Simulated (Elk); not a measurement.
Rh: equation of state with LDA

**Measured values to compare with.**

“Thermal equation of state of rhodium characterized by XRD in a resistively heated diamond anvil cell”, 2024, pmc:11535440 quotes, for a bulk crystal of Rh: bulk modulus 264 ± 1 GPa.

The system is Rh.

```
Rh
1.0
     0.00000    1.89785    1.89785
     1.89785    0.00000    1.89785
     1.89785    1.89785    0.00000
Rh
1
Direct
  0.00000 0.00000 0.00000
```

```
Program             : Elk 11.2.3 (patched build)
Task                : equation of state
Functional          : LDA
Potentials or basis : APW+lo converged
rgkmax              : 10
k mesh              : 12 × 12 × 12
Occupations         : fermi-dirac, width 0.05 eV
Spin                : no spin polarisation
```

```yaml
Equilibrium_volume: 13.22 Å³/atom
Bulk_modulus: 319 GPa
Pressure_derivative_of_the_bulk_modulus: 5.1
```

Energy against volume, from the lowest point:
| volume (Å³/atom) | energy (meV/atom) |
| --- | --- |
| 12.851 | 10.05 |
| 13.125 | 0.00 |
| 13.398 | 1.76 |
| 13.671 | 13.87 |
| 13.945 | 35.11 |
| 14.218 | 64.41 |
| 14.492 | 100.83 |

All runs of the series together: 2.2 min on 2 threads of Arm Neoverse V1 (shared host).

Measured bulk modulus of Rh: 264 GPa (quoted in “Thermal equation of state of rhodium characterized by XRD in a resistively heated diamond anvil cell”, 2024, pmc:11535440). This calculation gives 319 GPa (+20.8 %). The fit is for a static lattice scaled at fixed shape and fixed fractional positions.

LDA usually gives volumes a few per cent too small.
